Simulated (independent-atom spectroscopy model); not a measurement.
Calculated core-loss signals from Born partial cross sections, each subshell integrated from its own tabulated edge; fine structure, white lines and giant resonances are missing. Listed are K, p, d and f edges from 35 to 3200 eV; where a pair is split by more than 0.35 of the window only the lower edge is given, and overlap of windows is ignored. Conditions: 200 keV beam, collection semi-angle 10 mrad, window 100 eV.

Problem. Every element of the compound shows at least one peak. Which elements are present, and in what ratio?

```
edge (eV)  relative intensity
      134               100.0
      270                 9.3
      402                 9.2
     1940                0.19
```

In this model the signal per atom, relative to the largest, is 1.00 for the peak at 134, 0.0461 for the peak at 402.

Solution. SrN₂. Assignments: 134 Sr M4,5, 270 Sr M2,3, 402 N K, 1940 Sr L3. Intensity over signal per atom gives Sr 100.0/1.00 ≈ 100, N 9.2/0.0461 ≈ 200, in the ratio 1 : 2.
